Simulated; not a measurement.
Ta2O5:

```
Ta O
1.0
     3.84141    0.00000    0.00000
     0.00000    3.86272    0.00000
    -1.81894    0.00000    6.52896
Ta O
2 5
Direct
  0.35047 0.00000 0.20869
  0.64953 0.00000 0.79131
  0.50000 0.00000 0.50000
  0.81024 0.00000 0.12938
  0.18976 0.00000 0.87062
  0.33788 0.50000 0.20167
  0.66212 0.50000 0.79833
```

The cell comes from a database or a generator and needn't be the stable form of this composition.

Below is the output of the program for this cell. Logs are shortened: lines on timing, memory, paths and dates and some standing lists are left out, and cuts for length are marked.

```text
Warning: RAYON_NUM_THREADS=4 ignored (pool sized by the plan → 4); use --threads N
Ta: projections on atomic orbitals take those of the free atom [Kr 4d10 4f14] 5s2 5p6 5d3 6s2, of charge +0.00 (hamiltonian.pseudopotentials.projection_atoms); the dataset's partial waves leave at most 6.0e-5 of an orbital's norm unspanned inside its sphere
O: projections on atomic orbitals take those of the free atom [He] 2s2 2p4, of charge +0.00 (hamiltonian.pseudopotentials.projection_atoms); the dataset's partial waves leave at most 1.9e-8 of an orbital's norm unspanned inside its sphere
scf.n_extra_bands = 17 over 28 filled bands (N_el = 56.0): the run solves 45 bands
Engine: dft, aarch64-unknown-linux-gnu
Pseudopotentials: kind: paw
Pseudopotential: Ta, paw, valence charge 13, recommended cutoff 420 eV (normal), Ta.paw
Pseudopotential: O, paw, valence charge 6, recommended cutoff 420 eV (normal), O.paw
Functional definition: PBE
  parameter kappa = 0.804
  parameter beta = 0.06672455060314922
  exchange = pbe_x(kappa = kappa, mu = beta*pi^2/3)
  correlation = pbe_c(beta = beta)
Crystal: 7 atoms, lattice volume = 96.878 Å³
Basis set: ecut = 420 eV, 1913 PW (Γ), exchange–correlation on 54×54×96 points (8 copies of the dense FFT grid, shifted against one another)
Bands: 45, of which v1, the nominal top of the filled ones, is band 28 counted from 1 (27 counted from 0)
Symmetry: 4 space group operations
Space group: P2/m (ITA 10), of the structure as read, at distance tolerance 4.6e-5 Å
k-points: 24 of 75
Non-local potential: Ta, projectors of the file, l = 0: 3, l = 1: 2, l = 2: 2, l = 3: 1
Non-local potential: O, projectors of the file, l = 0: 2, l = 1: 2, l = 2: 1
PAW form: soft (Blöchl's): semilocal exchange-correlation on the pseudo side does not see the compensation charge
[... 34 lines left out ...]
  E_vhub       = 9.451483  (the Hubbard potential's part of the band-sum identity)
  E_paw        = -17585.048753  (= ΣΔE_a)
  E_vpaw       = -405.979014  (= ΣTr[D̂ρ^β])
  E_aug_tail   = 0.012620  (compensation charges beyond the density's cutoff)
  E_ewald      = -3412.031471
  E_smearing   = -0.000000  (= −TS)
  E_closure    = 0.000000  (closes the sum)
  Σ components = -22693.604059   (vs F -22693.604059, Δ=0.00e0)
--- Forces (eV/Å), atoms counted from 1 ---
  atom   1  Ta    -0.05713042    -0.00000000    -0.01592762
  atom   2  Ta     0.05713042     0.00000000     0.01592762
  atom   3  O      0.00000000     0.00000000     0.00000000
  atom   4  O      0.05038966    -0.00000000    -0.19198707
  atom   5  O     -0.05038966     0.00000000     0.19198707
  atom   6  O      0.01815927     0.00000000     0.00563520
  atom   7  O     -0.01815927    -0.00000000    -0.00563520
  max |Σ_I F_I| component: 6.94e-18 eV/Å
--- Stress (GPa, compression-positive) ---
       10.253218       0.000000      -0.065776
        0.000000       7.649836       0.000000
       -0.065776       0.000000       7.604213
  P = ⅓ Tr σ = 8.5024 GPa (85.024 kbar)
--- Band table (eV; the first three rows and the last of 24) ---
  k-point 0: bands = ["-61.7169", "-61.7027", "-28.3694", "-28.2205", "-28.1672", "-28.1517", "-28.0034", "-27.9847", "-11.0238", "-9.9827", "-9.3228", "-9.1654", "-9.1580", "2.3956", "2.4894", "2.8198", "4.4490", "4.7310", "5.0288", "5.1471", "5.3779", "5.6895", "6.1165", "6.5530", "6.5852", "6.8225", "6.8824", "7.0234", "11.1098", "11.4760", "11.5779", "12.6149", "12.7981", "12.9566", "14.5069", "14.8986", "14.9510", "15.7335", "15.9160", "17.8547", "18.3130", "20.2569", "21.8140", "22.0078", "22.5181"]
  k-point 1: bands = ["-61.7163", "-61.7064", "-28.3277", "-28.2229", "-28.1959", "-28.1637", "-28.0011", "-27.9868", "-10.8993", "-10.0083", "-9.5414", "-9.1965", "-9.0481", "1.7864", "2.7520", "3.5192", "4.4617", "4.6874", "4.9010", "5.1200", "5.2570", "5.8015", "6.2914", "6.5665", "6.6318", "6.6973", "6.7702", "6.9399", "11.0837", "11.4289", "11.5072", "12.9879", "13.0014", "13.3279", "14.0507", "14.3311", "15.1133", "15.2174", "15.9608", "17.4220", "19.6136", "20.6364", "21.3493", "21.5436", "22.2292"]
  k-point 2: bands = ["-61.7151", "-61.7045", "-28.3675", "-28.2189", "-28.1657", "-28.1502", "-28.0377", "-28.0182", "-10.9383", "-9.9529", "-9.2852", "-8.8535", "-8.7887", "2.4198", "2.5395", "2.8558", "3.7241", "4.3522", "4.4557", "4.7429", "5.0448", "5.4104", "5.6988", "5.8928", "6.0990", "6.4675", "6.5451", "6.8138", "11.9913", "12.3666", "12.4167", "12.9217", "13.0519", "13.1794", "14.5201", "15.1697", "15.7527", "16.2553", "17.3770", "18.2430", "18.4744", "19.4760", "21.9216", "22.3291", "22.9092"]
  k-point 23: bands = ["-61.7093", "-61.7081", "-28.3589", "-28.3224", "-28.2145", "-28.1619", "-28.0839", "-28.0768", "-9.9243", "-9.4536", "-9.2038", "-8.1207", "-8.0750", "1.3401", "2.2004", "2.2905", "2.3578", "2.6569", "3.2010", "3.4706", "3.5745", "4.2979", "4.8142", "5.4373", "5.7723", "6.9000", "7.3937", "7.5333", "11.9332", "13.3297", "13.6431", "13.8784", "14.2068", "14.3823", "15.0570", "15.7733", "16.5190", "17.5795", "19.0575", "19.2277", "19.4198", "19.5863", "20.4306", "21.2242", "22.0324"]
Occupation matrices written to <dir>
```

Question: Write the input and the command behind it.

Answer: Density of states with PBE+U, no spin polarisation. The files as run (others can give the same):

input.yaml
```yaml
crystal:
  lattice:
    - [3.8414080139, 0.0, 0.0]
    - [0.0, 3.86271575, 0.0]
    - [-1.8189421445, 0.0, 6.5289594201]
  atoms:
    - { symbol: Ta, position: [0.35046927, 0.0, 0.20868547] }
    - { symbol: Ta, position: [0.64953073, 0.0, 0.79131453] }
    - { symbol: O, position: [0.5, 0.0, 0.5] }
    - { symbol: O, position: [0.81023943, 0.0, 0.12937875] }
    - { symbol: O, position: [0.18976057, 0.0, 0.87062125] }
    - { symbol: O, position: [0.3378757, 0.5, 0.20167071] }
    - { symbol: O, position: [0.6621243, 0.5, 0.79832929] }
hamiltonian:
  xc: pbe
  pseudopotentials: { kind: paw }
  hubbard: { sites: [{ species: Ta, l: d, u_eff: 8.0 }] }
kpoints:
  mp_grid: { grid: [5, 5, 3] }
scf:
  occupations: { method: fermi_dirac, width: 0.05 }
  n_extra_bands: 17
output:
  forces: true
  stress: true
  eigenvalues: true
  dos: { projected: false, de: 0.05, nscf_kmesh: { grid: [8, 8, 5] } }
  write_density: true
  write_potential: true
  elf: true
  volumetric_format: npy
```

Potentials or basis: built-in PAW.
Launch:
```bash
$ dft run input.yaml --threads 4 --pin off --max-ram 11264MiB --backend cpu --events-out ev --progress --plain --runs-dir out
```

Caveat: odd divisions of the mesh miss points on the zone boundary, where band edges often lie, so the gap on the mesh can be too wide; the pressure holds a Pulay correction of +0.6 GPa for the finite cutoff; spin-orbit coupling is left out, which moves the levels of the heavy elements; the density of states is complete only up to the lowest level of the last band computed.

Time and hardware: a run of the calculation behind this (7 atoms in its input) took 5.9 s on 4 threads of Arm Neoverse V1, with a peak memory of 0.67 GiB. The host was shared, and the program was a development build.
